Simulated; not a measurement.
# Ideal shear of a crystal plane in MoSe2

These are results of DFT PBE+D3(BJ), scalar-relativistic, plane waves, PAW, not measurements. Cutoff 420 eV, Γ-centred 9×9×2 k-points, Gaussian smearing of 0.05 eV. No spin polarisation. Energies are free energies at this smearing, counted from the undisturbed cell; pressure is positive in compression.

Zero of the scan (relaxed at this level):

```xyz
6
Lattice="-3.2762 0.0000 0.0000 -1.6381 -2.8373 0.0000 0.0000 0.0000 12.7318" Properties=species:S:1:pos:R:3 pbc="T T T"
Mo   -1.6381   -0.9458    7.2030
Mo   -3.2762   -1.8915    0.8371
Se   -1.6381   -0.9458   11.8944
Se   -3.2762   -1.8915    5.5285
Se   -1.6381   -0.9458    2.5116
Se   -3.2762   -1.8915    8.8775
```

The cut lies on the cell's a–b face, a (0 0 1) plane (indices in the standard cell, whose axes needn't be the Cartesian ones shown) of area 9.30 Å², between layers 1.67 Å apart. Vector c is tilted by f times 1·a + 0·b (length 3.276 Å) with the atoms' Cartesian places fixed: one unrelaxed fault a cell. The traction is dγ/du, the slope of γ against the slip u in Å. Some rows repeat others by symmetry and weren't run.

| f | γ (mJ/m²) | traction (GPa) |
| --- | --- | --- |
| 0.0000 | 0 | 0.0 |
| 0.1000 | 762 | 45.7 |
| 0.2000 | 2849 | 76.7 |
| 0.3000 | 5200 | 64.1 |
| 0.4000 | 6993 | 41.6 |
| 0.5000 | 7706 | 0.0 |
| 0.6000 | 6993 | -41.6 |
| 0.7000 | 5200 | -64.1 |
| 0.8000 | 2849 | -76.7 |
| 0.9000 | 762 | -45.7 |

**Question.** Read off the first barrier and the stress needed to climb it, and compare with Frenkel's sinusoid.

**Answer.** The first sampled maximum lies at f = 0.500, a slip of 1.64 Å, with γ ≈ 7706 mJ/m², which stands in for the unstable fault energy γ_us, and the steepest sampled slope before it is 76.7 GPa. A sinusoid γ = γ_us sin²(πu/λ) with its maximum there has λ = 3.28 Å and a largest slope πγ_us/λ = 73.9 GPa (1 mJ/m² per Å = 0.01 GPa). The stand-in is too high: the stress and forces give a traction of 142.4 GPa across the line at this point, so it is no saddle, and slip that bends off the line crosses lower.

**Question.** Is there a metastable fault on this line?

**Answer.** Apart from points where γ returns to about zero, no local minimum shows among the samples, so at this sampling the line offers no fault for a dislocation to split on; a fault can still lie off the line.

The cut is rigid; relaxing the faces lowers these energies and usually the stresses.

The gap closes along the scan, which can put kinks into the curve.

Cost: 6 runs of about 2.1 core-minutes in all, on Intel Xeon 6975P-C (Granite Rapids) (shared hosts).